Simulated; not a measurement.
Crystal: CuO.

```
CELL_PARAMETERS angstrom
1.99097 -2.15355 0.00000
1.99097 2.15355 0.00000
0.00000 0.00000 5.15593
ATOMIC_POSITIONS crystal
Cu 0.50000 0.00000 0.00000
Cu 0.00000 0.50000 0.50000
O 0.50000 0.50000 0.25000
O 0.50000 0.50000 0.75000
```

Measurements of this composition are mostly on another form, of space group No. 15.

Base run:

* Program: an electronic-structure code
* Functional: PBEsol
* Potentials or basis: all-electron LAPW, scalar-relativistic
* Cutoff: 406 eV (chosen from the basis error)
* Basis error allowed: 0.002 eV/atom
* k mesh: 9 × 9 × 5
* Occupations: fermi-dirac, width 0.05 eV
* Spin: no spin polarisation

Its results: pressure -6.0 GPa.

**Question.** The run is repeated on the same cell with these changes: functional from PBEsol to LDA. What comes out?

**Answer.** Pressure -12.0 GPa.

LDA binds more tightly than PBEsol, so the same cell stands under less pressure.

Caveats: the run has no spin polarisation.

Wall times with 4 atoms in the input: LDA band structure, 30 s; PBEsol band structure, 31 s. They ran on 2 threads of Arm Neoverse V2. The times give a sense of scale, and aren't a controlled comparison. The hosts were shared, so the times are rough. The program was a development build.
